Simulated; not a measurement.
# NbPd2: the effect of functional

Crystal: NbPd2.

```xyz
3
Lattice="-1.4176 1.9723 4.2205 1.4176 -1.9723 4.2205 1.4176 1.9723 -4.2205" Properties=species:S:1:pos:R:3 pbc="T T T"
Pd    0.0000    0.0000    2.8144
Pd    0.0000    0.0000    5.6265
Nb    0.0000    0.0000    0.0000
```

The cell comes from a database or a generator and needn't be the stable form of this composition.

Alike in all runs:

```yaml
Program: an electronic-structure code
Task: band structure
Potentials_or_basis: all-electron LAPW, scalar-relativistic
Basis_error_allowed: 0.002 eV/atom
k_mesh: 11 × 11 × 11
Occupations: fermi-dirac, width 0.05 eV
Spin: no spin polarisation
```

```tsv
functional	cutoff	pressure (GPa)	largest force (eV/Å)
PBEsol	237 eV (chosen from the basis error)	?	?
LDA	236 eV (chosen from the basis error)	-11.3	0.07
r2SCAN	237 eV (chosen from the basis error)	-2.0	0.03
```

Task: What does the run with functional PBEsol give?

Result: Pressure -6.3 GPa; largest force 0.07 eV/Å.

Wall-clock times with 3 atoms in the input: LDA band structure, 52 s; PBEsol band structure, 55 s; r2SCAN band structure, 55 s. They ran on 2 threads of Arm Neoverse V2. Each time covers all that its run computed. The hosts were shared with other jobs. The program was a development build.
